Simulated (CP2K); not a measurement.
# CoSi2 (Fm-3m) in CP2K: reference runs

How does CoSi2 come out in PBE? The cell is run as given and disturbed.

Everything below comes from runs of CP2K 2026.2. Logs are shortened: lines on timing, memory, paths and dates and some standing lists are left out, and cuts for length are marked.

### Step 1. The crystal as given

The structure is cubic, space group Fm-3m (No. 225). The conventional cell has a = 5.356 Å, b = 5.356 Å, c = 5.356 Å, α = 90.00°, β = 90.00°, γ = 90.00°. Co (site symmetry m-3m) is surrounded by 8 Si at 2.32 Å. Si (site symmetry -43m) is surrounded by 4 Co at 2.32 Å.

### Step 2. Single point, PBE, collinear spin, ferromagnetic start

File cosi2_scf.inp:

```
&GLOBAL
  PROJECT cosi2_scf
  RUN_TYPE ENERGY_FORCE
  PRINT_LEVEL LOW
&END GLOBAL
&FORCE_EVAL
  METHOD QS
  STRESS_TENSOR ANALYTICAL
  &DFT
    BASIS_SET_FILE_NAME BASIS_MOLOPT_UZH
    POTENTIAL_FILE_NAME POTENTIAL_UZH
    UKS T
    MULTIPLICITY 4
    &MGRID
      CUTOFF 850
      REL_CUTOFF 60
      NGRIDS 4
    &END MGRID
    &QS
      METHOD GPW
      EPS_DEFAULT 1.0E-10
    &END QS
    &KPOINTS
      SCHEME MONKHORST-PACK 9 9 9
      GAMMA_CENTERED T
      SYMMETRY T
      SYMMETRY_BACKEND SPGLIB
    &END KPOINTS
    &SCF
      SCF_GUESS ATOMIC
      EPS_SCF 1.0E-6
      MAX_SCF 150
      ADDED_MOS 15 18
      CHOLESKY OFF
      EPS_EIGVAL 1.0E-7
      &DIAGONALIZATION ON
        ALGORITHM STANDARD
      &END DIAGONALIZATION
      &MIXING ON
        METHOD BROYDEN_MIXING
        ALPHA 0.2
        BETA 1.5
        NBUFFER 10
      &END MIXING
      &SMEAR ON
        METHOD FERMI_DIRAC
        ELECTRONIC_TEMPERATURE 580.23
      &END SMEAR
    &END SCF
    &XC
      &XC_FUNCTIONAL
        &GGA_X_PBE
        &END GGA_X_PBE
        &GGA_C_PBE
        &END GGA_C_PBE
      &END XC_FUNCTIONAL
    &END XC
    &PRINT
      &KPOINTS ON
      &END KPOINTS
      &MULLIKEN ON
      &END MULLIKEN
      &MO ON
        ENERGIES T
        OCCUPATION_NUMBERS T
        &EACH
          QS_SCF 0
        &END EACH
        ADD_LAST NUMERIC
      &END MO
      &LOWDIN ON
      &END LOWDIN
      &HIRSHFELD ON
        SHAPE_FUNCTION DENSITY
      &END HIRSHFELD
    &END PRINT
  &END DFT
  &SUBSYS
    &CELL
      ABC 3.7872639200 3.7872639200 3.7872639201
      ALPHA_BETA_GAMMA 59.9999999999 60.0000000005 60.0000000003
      PERIODIC XYZ
    &END CELL
    &COORD
      SCALED
      Co  0.0000000000 0.0000000000 0.0000000000
      Si  0.7500000000 0.7500000000 0.7500000000
      Si  0.2500000000 0.2500000000 0.2500000000
    &END COORD
    &KIND Co
      BASIS_SET TZVP-MOLOPT-PBE-GTH-q17
      POTENTIAL GTH-PBE-q17
      MAGNETIZATION 2.0
    &END KIND
    &KIND Si
      BASIS_SET TZVP-MOLOPT-PBE-GTH-q4
      POTENTIAL GTH-PBE-q4
    &END KIND
    &PRINT
      &ATOMIC_COORDINATES ON
      &END ATOMIC_COORDINATES
      &CELL ON
      &END CELL
    &END PRINT
  &END SUBSYS
  &PRINT
    &FORCES ON
    &END FORCES
    &STRESS_TENSOR ON
    &END STRESS_TENSOR
  &END PRINT
&END FORCE_EVAL
```

Potentials or basis: POTENTIAL_UZH Co GTH-PBE-q17, Si GTH-PBE-q4; TZVP-MOLOPT-PBE-GTH basis.

Launch:

```bash
$ OMP_NUM_THREADS=1 cp2k.psmp -i cosi2_scf.inp -o cosi2_scf.out
```

cosi2_scf.out:

```text

 CP2K| version string:                                       CP2K version 2026.2
 CP2K| Input file name                                             cosi2_scf.inp

 GLOBAL| Force Environment number                                              1
 GLOBAL| Basis set file name                                    BASIS_MOLOPT_UZH
 GLOBAL| Potential file name                                       POTENTIAL_UZH
 GLOBAL| MM Potential file name                                     MM_POTENTIAL
 GLOBAL| Coordinate file name                                      __STD_INPUT__
 GLOBAL| Method name                                                        CP2K
 GLOBAL| Project name                                                  cosi2_scf
 GLOBAL| Run type                                                   ENERGY_FORCE
 GLOBAL| FFT library                                                       FFTW3
[... 5 lines left out ...]
 GLOBAL| Global print level                                                  LOW
 GLOBAL| Total number of message passing processes                             1
 GLOBAL| Number of threads for this process                                    1
 GLOBAL| CPU model name                                                  UNKNOWN

 CELL| Volume [angstrom^3]:                                            38.411540
 CELL| Vector a [angstrom]:       3.787     0.000     0.000   |a| =     3.787264
 CELL| Vector b [angstrom]:       1.894     3.280     0.000   |b| =     3.787264
 CELL| Vector c [angstrom]:       1.894     1.093     3.092   |c| =     3.787264
 CELL| Angle (b,c), alpha [degree]:                                    60.000000
 CELL| Angle (a,c), beta  [degree]:                                    60.000000
 CELL| Angle (a,b), gamma [degree]:                                    60.000000
 CELL| Numerically orthorhombic:                                              NO
 CELL| Periodicity                                                           XYZ

 CELL_REF| Volume [angstrom^3]:                                        38.411540
 CELL_REF| Vector a [angstrom     3.787     0.000     0.000   |a| =     3.787264
 CELL_REF| Vector b [angstrom     1.894     3.280     0.000   |b| =     3.787264
 CELL_REF| Vector c [angstrom     1.894     1.093     3.092   |c| =     3.787264
 CELL_REF| Angle (b,c), alpha [degree]:                                60.000000
 CELL_REF| Angle (a,c), beta  [degree]:                                60.000000
 CELL_REF| Angle (a,b), gamma [degree]:                                60.000000
 CELL_REF| Numerically orthorhombic:                                          NO
 CELL_REF| Periodicity                                                       XYZ
[... 10 lines left out ...]

  Total number of            - Atomic kinds:                                   2
                             - Atoms:                                          3
                             - Shell sets:                                     3
                             - Shells:                                        25
                             - Primitive Cartesian functions:                 14
                             - Cartesian basis functions:                     77
                             - Spherical basis functions:                     69

  Maximum angular momentum of- Orbital basis functions:                        3
                             - Local part of the GTH pseudopotential:          2
                             - Non-local part of the GTH pseudopotential:      3

 MODULE QUICKSTEP: ATOMIC COORDINATES IN ANGSTROM

   Atom Kind Element         X             Y             Z       Z(eff)     Mass
      1    1 Co   27      0.000000      0.000000      0.000000  17.0000  58.9332
      2    2 Si   14      5.680896      3.279867      2.319216   4.0000  28.0855
      3    2 Si   14      1.893632      1.093289      0.773072   4.0000  28.0855

 SCF PARAMETERS         Density guess:                                    ATOMIC
                        --------------------------------------------------------
                        max_scf:                                             150
                        max_scf_history:                                       0
                        max_diis:                                              4
[... 5 lines left out ...]
                        --------------------------------------------------------
                        level_shift [a.u.]:                             0.000000
                        added MOs                                        15   18
                        --------------------------------------------------------
                        Mixing method:                            BROYDEN_MIXING
[... 11 lines left out ...]
 *******************************************************************************
 BRILLOUIN| K-point scheme                                        Monkhorst-Pack
 BRILLOUIN| K-Point grid                                             9    9    9
[... 74 lines left out ...]
     9 Broy./Diag. 0.20E+00   12.4     0.00793938      -153.1600783409  5.15E-02
    10 Broy./Diag. 0.20E+00   12.4     0.00238491      -153.1757397832 -1.57E-02
    11 Broy./Diag. 0.20E+00   12.7     0.00543003      -153.2309040433 -5.52E-02
    12 Broy./Diag. 0.20E+00   12.7     0.00316180      -153.2418518028 -1.09E-02
    13 Broy./Diag. 0.20E+00   12.8     0.00142277      -153.2649267766 -2.31E-02
    14 Broy./Diag. 0.20E+00   12.4     0.00039867      -153.2726590843 -7.73E-03
    15 Broy./Diag. 0.20E+00   12.7     0.00063216      -153.2813486332 -8.69E-03
    16 Broy./Diag. 0.20E+00   12.7     0.00007815      -153.2844973513 -3.15E-03
    17 Broy./Diag. 0.20E+00   12.7     0.00012993      -153.2838498655  6.47E-04
    18 Broy./Diag. 0.20E+00   12.5     0.00001006      -153.2840386182 -1.89E-04
    19 Broy./Diag. 0.20E+00   12.6     0.00000849      -153.2840760565 -3.74E-05
    20 Broy./Diag. 0.20E+00   12.6     0.00000492      -153.2841517007 -7.56E-05
    21 Broy./Diag. 0.20E+00   12.2     0.00000191      -153.2841624658 -1.08E-05
    22 Broy./Diag. 0.20E+00   12.3     0.00000034      -153.2841850700 -2.26E-05

  *** SCF run converged in    22 steps ***

  Electronic density on regular grids:        -24.9999999818        0.0000000182
  Core density on regular grids:               24.9999999981       -0.0000000019
  Total charge density on r-space grids:        0.0000000163
  Total charge density g-space grids:           0.0000000163

  Overlap energy of the core charge distribution:               0.00000000000105
  Self energy of the core charge distribution:               -250.85101290433272
  Core Hamiltonian energy:                                     69.21626947602938
  Hartree energy:                                              45.93556809974061
  Exchange-correlation energy:                                -17.58462826125880
  Electronic entropic energy:                                  -0.00038148059039
  Fermi energy:                                                 0.38713698442790

  Total energy:                                              -153.28418507002380
  Total energy (extrapolated to T->0):                       -153.28399432972861

 MO| ALPHA EIGENVALUES AND OCCUPATION NUMBERS FOR K POINT 1
 MO|
 MO|  Index      Eigenvalue [a.u.]        Eigenvalue [eV]             Occupation
 MO|      1              -3.090983             -84.109933               1.000000
 MO|      2              -1.742936             -47.427706               1.000000
 MO|      3              -1.742820             -47.424549               1.000000
 MO|      4              -1.742820             -47.424548               1.000000
 MO|      5               0.006592               0.179384               1.000000
 MO|      6               0.064458               1.753983               1.000000
[... 406 lines left out ...]
 MO|     28               1.203721              32.754922               0.000000
 MO|     29               1.210586              32.941716               0.000000
 MO| Sum:                                                              13.000000
 MO| E(Fermi):            0.387137 a.u.         10.534533 eV
 MO| Band gap:            0.012301 a.u.          0.334723 eV

 MO| ALPHA EIGENVALUES AND OCCUPATION NUMBERS FOR K POINT 7
 MO|
 MO|  Index      Eigenvalue [a.u.]        Eigenvalue [eV]             Occupation
 MO|      1              -3.090982             -84.109894               1.000000
 MO|      2              -1.742917             -47.427173               1.000000
 MO|      3              -1.742873             -47.425973               1.000000
 MO|      4              -1.742854             -47.425472               1.000000
 MO|      5               0.051732               1.407710               1.000000
 MO|      6               0.102107               2.778476               1.000000
[... 56 lines left out ...]
 MO|     28               1.234053              33.580296               0.000000
 MO|     29               1.274934              34.692706               0.000000
 MO| Sum:                                                              13.000000
 MO| E(Fermi):            0.387137 a.u.         10.534533 eV

 [... the levels of further k-points ...]

  Integrated spin density:                                         -0.0000001301
  Integrated absolute spin density:                                 0.0000027316

 !-----------------------------------------------------------------------------!
                     Mulliken Population Analysis

 #  Atom  Element  Kind  Atomic population (alpha,beta) Net charge  Spin moment
       1     Co       1         8.690053     8.690052    -0.380105     0.000000
       2     Si       2         1.904974     1.904974     0.190052    -0.000000
       3     Si       2         1.904974     1.904974     0.190052    -0.000000
 # Total charge and spin       12.500000    12.500000    -0.000000    -0.000000

 !-----------------------------------------------------------------------------!

 !-----------------------------------------------------------------------------!
                           Hirshfeld Charges

  #Atom  Element  Kind  Ref Charge     Population       Spin moment  Net charge
      1       Co     1      17.000    8.613   8.613           -0.000     -0.225
      2       Si     2       4.000    1.944   1.944            0.000      0.113
      3       Si     2       4.000    1.944   1.944            0.000      0.113

  Total Charge                                                            0.000
 !-----------------------------------------------------------------------------!

 LOWDIN POPULATION ANALYSIS

 #  Atom  Element  Kind  Atomic population (alpha,beta) Net charge  Spin moment
       1     Co       1         9.323521     9.323521    -1.647042    -0.000000
       2     Si       2         1.588239     1.588239     0.823521     0.000000
       3     Si       2         1.588239     1.588239     0.823521     0.000000
 # Total charge and spin       12.500000    12.500000    -0.000000    -0.000000

 ENERGY| Total FORCE_EVAL ( QS ) energy [hartree]           -153.284191004233634

 FORCES| Atomic forces [hartree/bohr]
 FORCES|   Atom     x               y               z               |f|
 FORCES|      1  6.20713991E-10 -5.41964760E-09 -4.49220286E-09   7.06666488E-09
 FORCES|      2 -7.50969927E-09 -2.79561226E-08 -1.93073286E-08   3.47953059E-08
 FORCES|      3  6.88832239E-09  3.33757563E-08  2.37992276E-08   4.15667334E-08
 FORCES| Sum    -6.62888595E-13 -1.39224226E-14 -3.03833445E-13
 FORCES| Total atomic force                                       7.29335235E-13

 STRESS| Analytical stress tensor [bar]
 STRESS|                        x                   y                   z
 STRESS|      x        3.44999917304E+03   2.26185721125E-01   2.23720035637E-01
 STRESS|      y        2.26185721125E-01   3.44912824153E+03  -1.56635787224E-01
 STRESS|      z        2.23720035637E-01  -1.56635787224E-01   3.44930543368E+03
 STRESS| 1/3 Trace                                             3.44947761608E+03
 STRESS| Determinant                                           4.10449736359E+10

 STRESS| Eigenvectors and eigenvalues of the analytical stress tensor [bar]
 STRESS|                        1                   2                   3
 STRESS| Eigenvalues   3.44894557964E+03   3.44938963737E+03   3.45009763124E+03
 STRESS|      x          -0.283776428602     -0.089605360606      0.954694620243
 STRESS|      y           0.802049410130     -0.567848776628      0.185106754581
 STRESS|      z           0.525535614663      0.818241190745      0.233010024436
```

Wall time 5 min (1 thread of Arm Neoverse V2, shared host); peak memory 0.77 GiB.

Results:

| Quantity | Value |
| --- | --- |
| Free energy | -4171.0750 eV |
| Pressure | 0.3 GPa |
| Net moment | 0.00 μB per cell |
| Absolute moment | 0.00 μB per cell |
| Mulliken charges | Co -0.38; Si +0.19 e |
| Hirshfeld charges | Co -0.23; Si +0.11 e |

Caveat: the starting moments collapsed, and a magnetic state may lie lower; Mulliken charges move with the basis; the basis of atomic orbitals isn't converged, which shifts pressures, moduli and gaps.

[end of part 1 of 2]
